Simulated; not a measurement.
**CoCl₂: from the end of a run back to its start**

System: CoCl₂, the coordinates of a database entry, unrelaxed (space group R-3m, primitive cell doubled); the cell holds 6 atoms. Forces or pressure are large there, so the entry is far from the computed equilibrium and may be faulty or of a sample under other conditions, or the chosen U doesn't suit it. Source: COD entry 9009126; the sample's temperature and pressure aren't taken into account, and it need not be the stable phase.

```xyz
6
Lattice="1.7720 1.0231 5.8100 -3.5440 2.0461 11.6200 0.0000 -2.0461 5.8100" Properties=species:S:1:pos:R:3 pbc="T T T"
Co    0.0000    0.0000    0.0000
Co   -1.7720    1.0231    5.8100
Cl    0.0000    0.0000    4.3575
Cl   -1.7720    1.0231   10.1675
Cl    0.0000    0.0000   13.0725
Cl   -1.7720    1.0231   18.8825
```

Numbers behind element symbols give the atom's place in this list.

Computed with an electronic-structure code, DFT, LDA+U, PAW, plane waves, scalar-relativistic.

```
Hubbard term (Dudarev form) : U − J = 4.2 eV on Co d, on Löwdin-orthonormalised all-electron atomic orbitals
Plane-wave cutoff           : 420 eV
k-point mesh                : 7×4×7 (Γ-centred)
Occupations                 : Fermi–Dirac smearing, 0.1 eV
```

Site moments are integrals over atomic spheres and don't add up to the total.

A static U favours moments and orbital order; the result depends on U and need not be the measured state.

“Plain SCF” means no search for lower states. By default the program goes on after convergence only on a hint of a lower state. With a search on, the program may also reshape the start on open shells. Ends within 0.2 meV/atom and 0.1 μB count as one state.

One run gave this history:

| iteration | Harris–Foulkes energy + 14326 (eV) | largest residual (eV) | M (μB) | absolute moment (μB) |
| --- | --- | --- | --- | --- |
| 1 | 0.8173 | 2.46e+02 | 0.00 | 0.90 |
| 2 | 24.0233 | 1.14e+01 | 0.00 | 5.50 |
| 3 | 26.7259 | 3.51e+00 | 0.00 | 5.20 |
| 4 | 26.3373 | 2.34e+00 | 0.00 | 4.96 |
| 5 | 25.9361 | 1.10e+00 | 0.00 | 5.62 |
| 6 | 25.0597 | 5.41e-01 | 0.00 | 5.66 |
| 7 | 24.8441 | 2.79e-01 | 0.00 | 5.64 |
| 8 | 24.3142 | 1.31e-01 | 0.00 | 5.71 |
| 9 | 24.2887 | 2.01e-01 | 0.00 | 5.73 |
| 11 | 24.2304 | 7.54e-02 | 0.00 | 5.73 |
| 12 | 24.2161 | 9.14e-03 | 0.00 | 5.74 |
| 13 | 24.2073 | 7.67e-05 | 0.00 | 5.74 |
| 15 | 24.2071 | 5.00e-06 | 0.00 | 5.74 |
| 16 | 24.2071 | 7.73e-07 | 0.00 | 5.74 |
| 18 | 24.2071 | 2.12e-07 | 0.00 | 5.74 |
| 19 | 24.2071 | 3.07e-08 | 0.00 | 5.74 |

It ended antiferromagnetic, site moments Co1 2.63, Co2 -2.63 μB, total 0.00 μB per cell, a gap of 2.33 eV on the k-mesh.

Q: These set-ups ended in different states. Which one gave the run above?
A. parallel moments scaled by 0.2, plain SCF [Co1 0.60, Co2 0.60 μB]
B. spin on, no moments given (the program may seed its own), plain SCF
C. opposed moments +-, default search for lower states [Co1 3.00, Co2 -3.00 μB]
D. parallel moments, plain SCF [Co1 3.00, Co2 3.00 μB]

A: C. The others ended as follows, with energies against this run: “parallel moments, plain SCF” ferromagnetic, -1.9 meV/atom; “parallel moments scaled by 0.2, plain SCF” ferromagnetic with opposed moments on main-group atoms, +353 meV/atom; “spin on, no moments given (the program may seed its own), plain SCF” ferromagnetic, +2.5 meV/atom.

Run times: 4 timed runs behind this (inputs of 6 atoms) took 35 s to 2.5 min of wall time each, on 2 threads of Arm Neoverse V2. Launch command: `dft run input.yaml --threads 2 --pin off --max-ram 5120MiB --backend cpu --events-out ev --progress --plain --runs-dir out`. The hosts were shared, so the times are rough. The program was a development build.
